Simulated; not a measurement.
## Debugging a calculation of Al2O3

Someone meant to compute Al2O3 with PBE, plane waves and PAW and wrote this input.

```yaml
crystal:
  lattice:
    - [2.3988000139, 1.3849478338, 4.4627087]
    - [-2.3988000139, 1.3849478338, 4.4627087]
    - [0.0, -2.7698956675, 4.4627087]
  atoms:
    - { symbol: Al, position: [0.0, 0.0, 0.0] }
    - { symbol: Al, position: [0.5, 0.5, 0.5] }
    - { symbol: Al, position: [0.69319815, 0.69319815, 0.69319815] }
    - { symbol: Al, position: [0.30680185, 0.30680185, 0.30680185] }
    - { symbol: O, position: [0.39603771, 0.10797252, 0.72036147] }
    - { symbol: O, position: [0.89202748, 0.27963853, 0.60396229] }
    - { symbol: O, position: [0.27963853, 0.60396229, 0.89202748] }
    - { symbol: O, position: [0.72036147, 0.39603771, 0.10797252] }
    - { symbol: O, position: [0.10797252, 0.72036147, 0.39603771] }
    - { symbol: O, position: [0.60396229, 0.89202748, 0.27963853] }
basis:
  ecutwfc: 420
kpoints:
  mp_grid: { grid: [6, 6, 6] }
hamiltonian:
  xc: pbe
  hubbard: { sites: [{ species: Fe, l: d, u_eff: 4.0 }] }
scf:
  occupations: { method: gaussian, width: 0.02 }
output:
  forces: true
  stress: true
  eigenvalues: true
```

Command:

```bash
dft run input.yaml --threads 2 --pin off --max-ram 5120MiB --backend cpu --events-out ev --progress --plain --runs-dir out
```

Output, shortened:

```text
Error: inconsistent input (hamiltonian.hubbard.sites[].species, crystal.atoms): hamiltonian.hubbard: Fe is not a species of this cell
```

Problem. Name the fault and the cure.

Solution. The fault is a Hubbard U on a species that isn't in the cell. The entry names no atom of the cell. The cure is the entry removed.

Fix:

```diff
 hamiltonian:
-  hubbard: { sites: [{ species: Fe, l: d, u_eff: 4.0 }] }
```

The mended run converges, with a pressure of 8.02 GPa, a largest force of 0.249 eV/Å, a gap on the mesh of 6.07 eV.

Time of the mended run: 7.8 s on 2 threads of Intel(R) Xeon(R) Processor @ 2.50GHz (Skylake/Cascade Lake), on a shared host, peak memory 0.43 GiB.

This form isn't the usual stable structure of the compound.